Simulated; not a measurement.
# MoS2 (P6_3/mmc): notebook

The runs below take MoS2 through single point, equation of state, with RPBE+D3(BJ).

Everything below comes from runs of the program. Logs are shortened: lines on timing, memory, paths and dates and some standing lists are left out, and cuts for length are marked.

### 1 Starting point

Symmetry: P6_3/mmc, No. 194, hexagonal system. Conventional cell: a = 3.169 Å, b = 3.169 Å, c = 12.324 Å, α = 90.00°, β = 90.00°, γ = 120.00°. Mo (site symmetry -6m2) has 6 S at 2.41 Å as nearest neighbours. S (site symmetry 3m) is surrounded by 3 Mo at 2.41 Å.

### 2 Single point, RPBE+D3(BJ), 16.79 Å³/atom (volume scaled by 0.94)

File input.yaml:

```yaml
crystal:
  lattice:
    - [3.1043083785, 0.0, 0.0]
    - [-1.5521541893, 2.688409917, 0.0]
    - [0.0, 0.0, 12.0724192038]
  atoms:
    - { symbol: Mo, position: [0.6666666667, 0.3333333333, 0.75] }
    - { symbol: Mo, position: [0.3333333333, 0.6666666667, 0.25] }
    - { symbol: S, position: [0.6666666667, 0.3333333333, 0.377] }
    - { symbol: S, position: [0.3333333333, 0.6666666667, 0.877] }
    - { symbol: S, position: [0.6666666667, 0.3333333333, 0.123] }
    - { symbol: S, position: [0.3333333333, 0.6666666667, 0.623] }
hamiltonian:
  xc: rpbe
  pseudopotentials: { kind: paw }
  dispersion: d3bj
kpoints:
  mp_grid: { grid: [10, 10, 3] }
scf:
  occupations: { method: fermi_dirac, width: 0.05 }
output:
  forces: true
  stress: true
  eigenvalues: true
```

Potentials or basis: built-in PAW.

Command:

```sh
$ dft run input.yaml --threads 2 --pin off --max-ram 5120MiB --backend cpu --events-out ev --progress --plain --runs-dir out
```

The program printed:

```text
Warning: RAYON_NUM_THREADS=2 ignored (pool sized by the plan → 2); use --threads N
Engine: dft, aarch64-unknown-linux-gnu
Pseudopotentials: kind: paw
Pseudopotential: Mo, paw, valence charge 14, recommended cutoff 420 eV (normal), Mo.paw
Pseudopotential: S, paw, valence charge 6, recommended cutoff 420 eV (normal), S.paw
Functional definition: RPBE
  parameter kappa = 0.804
  parameter beta = 0.06672455060314922
  exchange = rpbe_x(kappa = kappa, mu = beta*pi^2/3)
  correlation = pbe_c(beta = beta)
Crystal: 6 atoms, lattice volume = 100.752 Å³
Basis set: ecut = 420 eV, 1973 PW (Γ), exchange–correlation on 48×48×162 points (8 copies of the dense FFT grid, shifted against one another)
Bands: 32, of which v1, the nominal top of the filled ones, is band 26 counted from 1 (25 counted from 0)
Symmetry: 24 space group operations
Space group: P63/mmc (ITA 194), of the structure as read, at distance tolerance 4.7e-5 Å
k-points: 28 of 300
Non-local potential: Mo, projectors of the file, l = 0: 3, l = 1: 2, l = 2: 2, l = 3: 1
Non-local potential: S, projectors of the file, l = 0: 2, l = 1: 2, l = 2: 2
PAW form: soft (Blöchl's): semilocal exchange-correlation on the pseudo side does not see the compensation charge
PAW frozen core: Mo, regenerated for the run's functional, and the local potential with it (the file was generated under x = pbe(κ = 0.804, μ = 0.2195149727645171), c = pbe(β = 0.06672455060314922))
PAW frozen core: S, regenerated for the run's functional, and the local potential with it (the file was generated under x = pbe(κ = 0.804, μ = 0.2195149727645171), c = pbe(β = 0.06672455060314922))
PAW one-centre angular grid: Mo, 590 points (default); XC on 64 Gauss nodes
PAW one-centre angular grid: S, 110 points (default); XC on 64 Gauss nodes
Initial density: superposition of atomic densities (neutral atoms: chi_scale 0, normalization atom), corrected by the library's trained network
Initial wavefunctions: pseudopotential atomic-orbital guess
Functional: x = rpbe, c = pbe(β = 0.06672455060314922)
SCF iter   1: F=—  HF=-13565.177192 eV  |F-HF|=—  |Δ(HF+E_count)|=         —  Δρ=6.47e-3  dr2=1.13e-2  ethr=1.77e-3  ⟨swp⟩=7.3  Hψ=4145  notcnv=0
preconditioner: auto → Resta (q_TF=auto, 2.444 Å⁻¹)  ε∞=8.5  [insulator: Δε(μ)=0.909 eV  Ē_g=8.124 eV  σ=0.050 eV  W_gap=1.00  n_scr=26 (ndim 8)  ℏωp=22.2 eV  f_vac=0.011  D(μ)=0.00/eV (n_scr^D=0)  ε∞_Penn≈8.5]
SCF iter   2: F=—  HF=-13565.186073 eV  |F-HF|=—  |Δ(HF+E_count)|=   8.88e-3  Δρ=3.68e-3  dr2=3.55e-3  ethr=2.18e-5  ⟨swp⟩=2.1  Hψ=1670  notcnv=0  defer=1
SCF iter   3: F=—  HF=-13565.193190 eV  |F-HF|=—  |Δ(HF+E_count)|=   7.12e-3  Δρ=9.86e-4  dr2=1.65e-3  ethr=6.83e-6  ⟨swp⟩=2.0  Hψ=1423  notcnv=0  defer=1
SCF iter   4: F=—  HF=-13565.193219 eV  |F-HF|=—  |Δ(HF+E_count)|=   2.86e-5  Δρ=2.02e-4  dr2=5.59e-5  ethr=3.18e-6  ⟨swp⟩=2.0  Hψ=1154  notcnv=0  defer=1
SCF iter   5: F=—  HF=-13565.193331 eV  |F-HF|=—  |Δ(HF+E_count)|=   1.12e-4  Δρ=7.28e-5  dr2=1.77e-5  ethr=1.08e-7  ⟨swp⟩=2.0  Hψ=1389  notcnv=0  defer=1
SCF iter   6: F=—  HF=-13565.193345 eV  |F-HF|=—  |Δ(HF+E_count)|=   1.39e-5  Δρ=2.30e-5  dr2=1.29e-6  ethr=3.40e-8  ⟨swp⟩=2.0  Hψ=1355  notcnv=0  defer=1
SCF iter   7: F=-13565.193346 eV  HF=-13565.193346 eV  |F-HF|=3.51e-8  |Δ(HF+E_count)|=   1.28e-6  Δρ=3.99e-6  dr2=1.28e-8  ethr=1.92e-10  ⟨swp⟩=5.0  Hψ=4070  notcnv=0
SCF 1 converged in 7 iterations: F = -13565.193346 eV  dr2 = 1.28e-8
SCF converged after 7 iterations
Free energy (F): -13565.193346 eV
Harris-Foulkes:  -13565.193346 eV  (|F-HF|=3.51e-8)
Internal energy: -13565.193344 eV  (E = F + TS)
E sigma→0 (E₀):  -13565.193345 eV
Entropy (-TS):   -0.000002 eV (-0.000 meV/atom)
Fermi energy:    12.485218 eV
--- Per-component energies (eV) ---
  E_band       = -261.695146
  E_kinetic    = 1323.269595
  E_local      = -3838.750203  (includes V_loc(G=0)·N_el)
  E_nonlocal   = 395.535268
  E_hartree    = 1489.098250
  E_xc         = -762.212615
  E_vxc        = -815.292586  (∫ρ·V_xc dr)
  E_paw        = -8830.175816  (= ΣΔE_a)
  E_vpaw       = -304.652876  (= ΣTr[D̂ρ^β])
  E_aug_tail   = 0.000086  (compensation charges beyond the density's cutoff)
  E_ewald      = -3329.177923
  E_disp       = -12.451547  (pairwise vdW)
  E_core_change = -0.328438  (= ΣΔE_core)
  E_smearing   = -0.000002  (= −TS)
  E_closure    = -0.000000  (closes the sum)
  Σ components = -13565.193346   (vs F -13565.193346, Δ=0.00e0)
--- Forces (eV/Å), atoms counted from 1 ---
  atom   1  Mo    -0.00000000     0.00000000     0.00000000
  atom   2  Mo     0.00000000    -0.00000000     0.00000000
  atom   3  S     -0.00000000    -0.00000000     0.57993797
  atom   4  S      0.00000000     0.00000000     0.57993797
  atom   5  S     -0.00000000    -0.00000000    -0.57993797
  atom   6  S      0.00000000     0.00000000    -0.57993797
  max |Σ_I F_I| component: 1.16e-17 eV/Å
--- Stress (GPa, compression-positive) ---
       -9.282797      -0.000000       0.000000
       -0.000000      -9.282797       0.000000
        0.000000       0.000000       0.654755
  P = ⅓ Tr σ = -5.9703 GPa (-59.703 kbar)
--- Band table (eV; the first three rows and the last of 28) ---
  k-point 0: bands = ["-49.4640", "-49.4640", "-23.6738", "-23.6737", "-23.3795", "-23.3795", "-23.3795", "-23.3795", "-3.3547", "-3.0574", "-2.0022", "-1.4957", "4.7587", "5.8554", "8.3574", "8.5127", "8.5127", "8.5257", "8.5257", "9.7123", "9.7123", "9.7619", "9.7619", "10.7404", "10.8288", "12.0785", "14.2642", "14.2642", "14.2907", "14.2907", "14.5008", "14.5008"]
  k-point 1: bands = ["-49.4640", "-49.4640", "-23.6737", "-23.6737", "-23.3795", "-23.3795", "-23.3795", "-23.3795", "-3.2953", "-3.1511", "-1.8591", "-1.6105", "4.9807", "5.5078", "8.5158", "8.5158", "8.5223", "8.5223", "8.8500", "9.7247", "9.7247", "9.7495", "9.7495", "9.8198", "11.5213", "11.9455", "14.2657", "14.2657", "14.2769", "14.2769", "14.5573", "14.5573"]
  k-point 2: bands = ["-49.4590", "-49.4590", "-23.6640", "-23.6639", "-23.4280", "-23.4279", "-23.3904", "-23.3903", "-3.1890", "-2.8935", "-1.9282", "-1.4438", "4.9391", "6.0280", "8.0234", "8.1736", "8.1991", "8.6813", "8.7026", "9.1506", "9.4569", "9.5136", "9.8929", "10.7563", "11.0101", "11.7608", "14.1129", "14.1801", "14.1941", "14.2976", "14.3632", "14.5181"]
  k-point 27: bands = ["-49.4051", "-49.4051", "-23.7704", "-23.7704", "-23.6601", "-23.6601", "-23.5592", "-23.5592", "-0.8478", "-0.8384", "-0.7871", "-0.7791", "5.4971", "5.5769", "6.0759", "6.1650", "7.1748", "7.2291", "7.4633", "7.5423", "8.2027", "8.3949", "9.0816", "9.3039", "11.0946", "11.1833", "13.2880", "13.3304", "14.1922", "14.6851", "15.0070", "15.0821"]
```

Wall time 2.8 s (2 threads of Arm Neoverse V1, shared host); peak memory 0.39 GiB.

What came out:

```
Free energy            : -13565.1933 eV
Pressure               : -6.0 GPa
Largest force          : 0.580 eV/Å
Band gap on the k mesh : 0.91 eV, indirect (least direct gap 2.03 eV)
```

Caveat: odd divisions of the mesh miss points on the zone boundary, where band edges often lie, so the gap on the mesh can be too wide; the PAW data sets come from PBE, with cores solved anew for the run's functional, which leaves a small shift of forces and pressure.

### 3 Single point, RPBE+D3(BJ), 17.15 Å³/atom (volume scaled by 0.96)

Edit input.yaml of step 2 so:

```diff
@@ -2,5 +2,5 @@
   lattice:
-    - [3.1043083785, 0.0, 0.0]
-    - [-1.5521541893, 2.688409917, 0.0]
-    - [0.0, 0.0, 12.0724192038]
+    - [3.1261704254, 0.0, 0.0]
+    - [-1.5630852127, 2.707343005, 0.0]
+    - [0.0, 0.0, 12.1574390416]
   atoms:
@@ -24 +24,5 @@
   eigenvalues: true
+  write_density: true
+  write_potential: true
+  elf: true
+  volumetric_format: npy
```

Potentials or basis: built-in PAW.

Command:

```sh
$ dft run input.yaml --threads 2 --pin off --max-ram 5120MiB --backend cpu --events-out ev --progress --plain --runs-dir out
```

It took 3.7 s on 2 threads of Arm Neoverse V1, shared host; peak memory 0.41 GiB.

The run converged. Its results:

| Item | Value |
| --- | --- |
| Free energy | -13565.0912 eV |
| Pressure | -9.2 GPa |
| Largest force | 0.180 eV/Å |
| Band gap on the k mesh | 0.93 eV, indirect (least direct gap 1.97 eV) |

Caveat: odd divisions of the mesh miss points on the zone boundary, where band edges often lie, so the gap on the mesh can be too wide; the PAW data sets come from PBE, with cores solved anew for the run's functional, which leaves a small shift of forces and pressure.

### 4 Single point, RPBE+D3(BJ), 17.51 Å³/atom (volume scaled by 0.98)

Edit input.yaml of step 3 so:

```diff
@@ -2,5 +2,5 @@
   lattice:
-    - [3.1261704254, 0.0, 0.0]
-    - [-1.5630852127, 2.707343005, 0.0]
-    - [0.0, 0.0, 12.1574390416]
+    - [3.1477309028, 0.0, 0.0]
+    - [-1.5738654514, 2.7260149261, 0.0]
+    - [0.0, 0.0, 12.2412860984]
   atoms:
@@ -24,5 +24 @@
   eigenvalues: true
-  write_density: true
-  write_potential: true
-  elf: true
-  volumetric_format: npy
```

Command:

```sh
$ dft run input.yaml --threads 2 --pin off --max-ram 5120MiB --backend cpu --events-out ev --progress --plain --runs-dir out
```

It took 2.8 s on 2 threads of Arm Neoverse V1, shared host; peak memory 0.4 GiB.

The run converged. Its results:

* Free energy: -13564.9479 eV
* Pressure: -12.1 GPa
* Largest force: 0.191 eV/Å
* Band gap on the k mesh: 0.96 eV, indirect (least direct gap 1.92 eV)

Caveat: odd divisions of the mesh miss points on the zone boundary, where band edges often lie, so the gap on the mesh can be too wide; the PAW data sets come from PBE, with cores solved anew for the run's functional, which leaves a small shift of forces and pressure.

### 5 Single point, RPBE+D3(BJ), 17.86 Å³/atom

Edit input.yaml of step 4 so:

```diff
@@ -2,5 +2,5 @@
   lattice:
-    - [3.1477309028, 0.0, 0.0]
-    - [-1.5738654514, 2.7260149261, 0.0]
-    - [0.0, 0.0, 12.2412860984]
+    - [3.169, 0.0, 0.0]
+    - [-1.5845, 2.7444345046, 0.0]
+    - [0.0, 0.0, 12.324]
   atoms:
@@ -24 +24,5 @@
   eigenvalues: true
+  write_density: true
+  write_potential: true
+  elf: true
+  volumetric_format: npy
```

Command:

```sh
$ dft run input.yaml --threads 2 --pin off --max-ram 5120MiB --backend cpu --events-out ev --progress --plain --runs-dir out
```

Run time: 3.7 s. Hardware: 2 threads of Arm Neoverse V1, shared host; peak memory 0.41 GiB.

Results (log left out):

```
Free energy            : -13564.7680 eV
Pressure               : -14.7 GPa
Largest force          : 0.534 eV/Å
Band gap on the k mesh : 0.97 eV, indirect (least direct gap 1.87 eV)
```

Caveat: odd divisions of the mesh miss points on the zone boundary, where band edges often lie, so the gap on the mesh can be too wide; the PAW data sets come from PBE, with cores solved anew for the run's functional, which leaves a small shift of forces and pressure.

### 6 Single point, RPBE+D3(BJ), 18.22 Å³/atom (volume scaled by 1.02)

Edit input.yaml of step 5 so:

```diff
@@ -2,5 +2,5 @@
   lattice:
-    - [3.169, 0.0, 0.0]
-    - [-1.5845, 2.7444345046, 0.0]
-    - [0.0, 0.0, 12.324]
+    - [3.1899873666, 0.0, 0.0]
+    - [-1.5949936833, 2.7626100972, 0.0]
+    - [0.0, 0.0, 12.4056182726]
   atoms:
```

Potentials or basis: built-in PAW.

Command:

```sh
$ dft run input.yaml --threads 2 --pin off --max-ram 5120MiB --backend cpu --events-out ev --progress --plain --runs-dir out
```

Wall time 3.7 s (2 threads of Arm Neoverse V1, shared host); peak memory 0.41 GiB.

It converged, with:

* Free energy: -13564.5557 eV
* Pressure: -17.0 GPa
* Largest force: 0.851 eV/Å
* Band gap on the k mesh: 0.99 eV, indirect (least direct gap 1.82 eV)

Caveat: odd divisions of the mesh miss points on the zone boundary, where band edges often lie, so the gap on the mesh can be too wide; the PAW data sets come from PBE, with cores solved anew for the run's functional, which leaves a small shift of forces and pressure.

### 7 Single point, RPBE+D3(BJ), 18.58 Å³/atom (volume scaled by 1.04)

Edit input.yaml of step 6 so:

```diff
@@ -2,5 +2,5 @@
   lattice:
-    - [3.1899873666, 0.0, 0.0]
-    - [-1.5949936833, 2.7626100972, 0.0]
-    - [0.0, 0.0, 12.4056182726]
+    - [3.2107021507, 0.0, 0.0]
+    - [-1.6053510754, 2.7805496265, 0.0]
+    - [0.0, 0.0, 12.4861764927]
   atoms:
@@ -24,5 +24 @@
   eigenvalues: true
-  write_density: true
-  write_potential: true
-  elf: true
-  volumetric_format: npy
```

Command:

```sh
$ dft run input.yaml --threads 2 --pin off --max-ram 5120MiB --backend cpu --events-out ev --progress --plain --runs-dir out
```

It took 2.9 s on 2 threads of Arm Neoverse V1, shared host; peak memory 0.4 GiB.

The run converged. Its results:

```yaml
Free_energy: -13564.3145 eV
Pressure: -19.0 GPa
Largest_force: 1.145 eV/Å
Band_gap_on_the_k_mesh: 1.00 eV, indirect (least direct gap 1.77 eV)
```

Caveat: odd divisions of the mesh miss points on the zone boundary, where band edges often lie, so the gap on the mesh can be too wide; the PAW data sets come from PBE, with cores solved anew for the run's functional, which leaves a small shift of forces and pressure; forces of over 1 eV/Å show positions far from the minimum, so gaps and moduli don't describe the material at rest.

### 8 Single point, RPBE+D3(BJ), 18.94 Å³/atom (volume scaled by 1.06)

Edit input.yaml of step 7 so:

```diff
@@ -2,5 +2,5 @@
   lattice:
-    - [3.2107021507, 0.0, 0.0]
-    - [-1.6053510754, 2.7805496265, 0.0]
-    - [0.0, 0.0, 12.4861764927]
+    - [3.2311530343, 0.0, 0.0]
+    - [-1.6155765171, 2.7982606112, 0.0]
+    - [0.0, 0.0, 12.5657084235]
   atoms:
@@ -24 +24,5 @@
   eigenvalues: true
+  write_density: true
+  write_potential: true
+  elf: true
+  volumetric_format: npy
```

Command:

```sh
$ dft run input.yaml --threads 2 --pin off --max-ram 5120MiB --backend cpu --events-out ev --progress --plain --runs-dir out
```

Run time: 3.8 s. Hardware: 2 threads of Arm Neoverse V1, shared host; peak memory 0.41 GiB.

Results (log left out):

| Item | Value |
| --- | --- |
| Free energy | -13564.0477 eV |
| Pressure | -20.8 GPa |
| Largest force | 1.417 eV/Å |
| Band gap on the k mesh | 1.01 eV, indirect (least direct gap 1.73 eV) |

Caveat: odd divisions of the mesh miss points on the zone boundary, where band edges often lie, so the gap on the mesh can be too wide; the PAW data sets come from PBE, with cores solved anew for the run's functional, which leaves a small shift of forces and pressure; forces of over 1 eV/Å show positions far from the minimum, so gaps and moduli don't describe the material at rest.

### 9 Equation of state, RPBE+D3(BJ)

Potentials or basis: built-in PAW.

This step only gathers the single runs of the series.

What came out:

```yaml
Equilibrium_volume: "16.23 Å³/atom (rough: see the caveat)"
Bulk_modulus_at_fixed_shape_and_positions: 190 GPa (rough)
```

Energy against volume, from the lowest point:
```tsv
volume (Å³/atom)	energy (meV/atom)
16.792	0.00
17.149	17.02
17.507	40.90
17.864	70.88
18.221	106.28
18.578	146.48
18.936	190.94
```

Caveat: the potentials were made for another functional, which shifts forces and pressure; the minimum lies near or beyond the end of the volumes run; the cell was scaled at fixed shape and fractional positions, which overstates the stiffness of a crystal with free parameters, most of all of layers and chains.
